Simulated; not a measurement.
## WF6, one structure, two calculations

Cell: a computed structure from the Materials Project (it need not be an observed phase), whose atoms a relaxation with PBE at fixed cell left in place.

```cif
data_WF6
_symmetry_space_group_name_H-M 'Pnma'
_symmetry_Int_Tables_number 62
_cell_length_a 9.3851
_cell_length_b 8.5387
_cell_length_c 4.9624
_cell_angle_alpha 90.000
_cell_angle_beta 90.000
_cell_angle_gamma 90.000
loop_
_atom_site_label
_atom_site_type_symbol
_atom_site_symmetry_multiplicity
_atom_site_Wyckoff_symbol
_atom_site_fract_x
_atom_site_fract_y
_atom_site_fract_z
W W 4 c 0.3721 0.7500 0.5830
F5 F 8 d 0.7409 0.4034 0.5708
F9 F 4 c 0.9878 0.7500 0.2192
F13 F 4 c 0.7562 0.7500 0.6144
F17 F 8 d 0.9856 0.9027 0.7613
```

One atom of each set is listed.

First run. All values are calculated (DFT, PBE, plane waves and PAW, scalar-relativistic, 420 eV cutoff, Γ-centred 3×3×5 k-points, Fermi–Dirac smearing 0.01 eV), not measured.

```csv
site,V_zz (10²¹ V/m²),η
W,0.75,0.86
F5,4.68,0.02
F9,4.76,0.03
F13,4.85,0.06
F17,4.69,0.03
```

Second run. The same atoms and settings, except that the functional is r2SCAN and the cutoff is 500 eV.

(1) Given the first result, estimate the second.

Answers

(1) 

| site | V_zz | η | change of V_zz |
| --- | --- | --- | --- |
| W | 0.79 | 0.83 | +0.04 |
| F5 | 5.09 | 0.02 | +0.41 |
| F9 | 5.18 | 0.03 | +0.42 |
| F13 | 5.25 | 0.06 | +0.40 |
| F17 | 5.09 | 0.03 | +0.40 |

The largest change of V_zz is on F9, from 4.76 to 5.18. In per cent, |V_zz| changes by +4 on W, +8 to +9 on F (all sites that start above 0.5).

Without spin–orbit coupling the gradients at and beside W can be off by some per cent, at some sites by more.
For the second run: The largest force is 0.5 eV/Å, so the atoms aren't at the calculated equilibrium and relaxing them would move these values.

Of two timed runs behind this (inputs of 28 atoms), the shorter needed 39 s of wall time and the longer 63 s, on 4 threads of Intel Xeon Platinum 8259CL (Skylake/Cascade Lake). Launch command: `dft run input.yaml --threads 4 --pin off --max-ram 8192MiB --backend cpu --events-out ev --progress --plain --runs-dir out`. The hosts were shared, and the program was a development build.
